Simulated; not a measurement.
## MgAl2C2: the effect of strain

The system is MgAl2C2.

```
Al Mg C
1.0
     3.30946    0.00000    0.00000
    -1.65473    2.92457    0.00000
     0.00000    0.00000    5.81700
Al Mg C
2 1 2
Direct
  0.66667 0.33333 0.62270
  0.33333 0.66667 0.37730
  0.00000 0.00000 0.00000
  0.66667 0.33333 0.26540
  0.33333 0.66667 0.73460
```

The cell isn't the ideal one: strained by -2 %.

Alike in all runs:

| Item | Value |
| --- | --- |
| Program | unnamed code |
| Task | single point |
| Functional | PBE |
| Potentials or basis | built-in PAW |
| Cutoff | 420 eV (not typed: the program's choice for these potentials) |
| k mesh | 7 × 7 × 4 |
| Occupations | fermi-dirac, width 0.05 eV |
| Spin | no spin polarisation |

One run gave: gap on the mesh 1.54 eV; pressure 6.5 GPa; largest force 3.20 eV/Å. Which strain did it use?
A. -0.01
B. -0.02
C. 0.01

B.

```csv
strain,gap on the mesh (eV),pressure (GPa),largest force (eV/Å)
-0.02,1.54,6.5,3.20
-0.01,1.60,4.7,3.13
0.01,1.61,1.5,3.01
```

Caveats: odd divisions of the mesh miss points on the zone boundary, where band edges often lie, so the gap on the mesh can be too wide; forces of over 1 eV/Å show positions far from the minimum, so gaps and moduli don't describe the material at rest.

A k mesh can miss the band edges.

Time and hardware: 3 timed runs behind this (PBE single point; inputs of 5 atoms) took 1.6 to 2.1 s of wall time each, on 2 threads of Arm Neoverse V1. Launch command: `dft run input.yaml --threads 2 --pin off --max-ram 5632MiB --backend cpu --events-out ev --progress --plain --runs-dir out`. The hosts were shared, so the times are rough. The program was a development build.
